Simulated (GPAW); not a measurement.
Crystal: YSb.

```xyz
2
Lattice="0.0000 3.0950 3.0950 3.0950 0.0000 3.0950 3.0950 3.0950 0.0000" Properties=species:S:1:pos:R:3 pbc="T T T"
Sb    0.0000    0.0000    0.0000
Y     3.0950    3.0950    3.0950
```

| Property | Result |
| --- | --- |
| Program | GPAW 26.7.0 |
| Task | relaxation of cell and atoms |
| Functional | revPBE |
| Dispersion | D4 |
| Potentials or basis | the program's PAW data sets (release 1.2.1) made for this functional |
| Cutoff | 600 eV |
| Basis | pw |
| k mesh | 8 × 8 × 8 |
| Occupations | fermi-dirac, width 0.05 eV |
| Spin | no spin polarisation |

At the start: pressure -1.8 GPa; volume 29.65 Å³/atom.

Question: Where does the relaxation end?

Answer: Over 12 steps the energy falls by 4.7 meV/atom and the volume is 28.80 Å³/atom (-2.9 %); space group Fm-3m (No. 225, to 0.05 Å).

Step by step:
| step | energy change (eV) | largest force (eV/Å) | pressure (GPa) | volume (Å³) |
| --- | --- | --- | --- | --- |
| 1 | 0.0000 | 0.0000 | -1.78 | 59.29 |
| 2 | -0.0029 | 0.0000 | -1.49 | 59.00 |
| 3 | -0.0069 | 0.0000 | -0.95 | 58.47 |
| 4 | -0.0092 | 0.0000 | -0.22 | 57.79 |
| 5 | -0.0083 | 0.0000 | 0.58 | 57.09 |
| 6 | -0.0084 | 0.0000 | 0.55 | 57.11 |
| 7 | -0.0086 | 0.0000 | 0.50 | 57.15 |
| 8 | -0.0088 | 0.0000 | 0.43 | 57.22 |
| 9 | -0.0090 | 0.0000 | 0.34 | 57.30 |
| 10 | -0.0091 | 0.0000 | 0.23 | 57.39 |
| 11 | -0.0093 | 0.0000 | 0.12 | 57.49 |
| 12 | -0.0093 | 0.0000 | 0.00 | 57.59 |

Final structure:
```
Sb Y
1.0
     0.00001    3.06513    3.06513
     3.06513    0.00001    3.06513
     3.06513    3.06513    0.00001
Sb Y
1 1
Direct
  0.00000 0.00000 0.00000
  0.50000 0.50000 0.50000
```

Caveat: the real-space grid changes only in steps as the cell moves; pairwise dispersion overbinds metals, which lowers pressure and volume.

Run time: the revPBE+D4 cell relaxation behind this (2 atoms in its input) needed 7 min of wall time on one thread of Arm Neoverse V1. The host was shared with other jobs.
